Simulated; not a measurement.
Set up this calculation, as the native input.

```yaml
Task: phonons
Functional: PBE
Potentials_or_basis: built-in PAW
Cutoff: "420 eV (not typed: the program's choice for these potentials)"
k_mesh: 8 × 8 × 6
Occupations: fermi-dirac, width 0.05 eV
Spin: collinear spin, ferromagnetic start
Starting_moments: "[4.0, 0.0, 0.0, 0.0, 0.0] μB"
```

The system is MnH2O2 (Pyrochroite).

```xyz
5
Lattice="3.2500 0.0000 0.0000 -1.6250 2.8146 0.0000 0.0000 0.0000 4.4800" Properties=species:S:1:pos:R:3 pbc="T T T"
Mn    0.0000    0.0000    0.0000
O     1.6250    0.9382    3.4675
O     0.0000    1.8764    1.0125
H     1.6250    0.9382    2.4819
H     0.0000    1.8764    1.9981
```

One way to write it, as run:

input.yaml

```yaml
crystal:
  lattice:
    - [3.25, 0.0, 0.0]
    - [-1.625, 2.8145825623, 0.0]
    - [0.0, 0.0, 4.48]
  atoms:
    - { symbol: Mn, position: [0.0, 0.0, 0.0], spin: 4.0 }
    - { symbol: O, position: [0.6666666667, 0.3333333333, 0.774] }
    - { symbol: O, position: [0.3333333333, 0.6666666667, 0.226] }
    - { symbol: H, position: [0.6666666667, 0.3333333333, 0.554] }
    - { symbol: H, position: [0.3333333333, 0.6666666667, 0.446] }
hamiltonian:
  xc: pbe
  pseudopotentials: { kind: paw }
magnetization:
  spin_polarized: true
kpoints:
  mp_grid: { grid: [8, 8, 6] }
scf:
  occupations: { method: fermi_dirac, width: 0.05 }
phonons:
  method: dfpt
```

Potentials or basis: built-in PAW.

The run is started by

```sh
$ dft run input.yaml --threads 2 --pin off --max-ram 5632MiB --backend cpu --events-out ev --progress --plain --runs-dir out
```

Results of the run:

```yaml
Band_gap_on_the_k_mesh: 0.28 eV, indirect (least direct gap 0.46 eV)
Net_moment: 5.00 μB per cell
Absolute_moment: 5.00 μB per cell
Site_moments: Mn +4.11; O +0.05; H +0.01 μB
Highest_phonon_frequency_at_Γ_LO-TO_splitting_left_out: 3470 cm⁻¹
```

Caveat: a cell with one magnetic atom can't hold antiferromagnetic order, which such compounds often take.

Run time: 2.2 min on 2 threads of Intel(R) Xeon(R) Processor @ 2.50GHz (Skylake/Cascade Lake), on a shared host, peak memory 0.79 GiB.
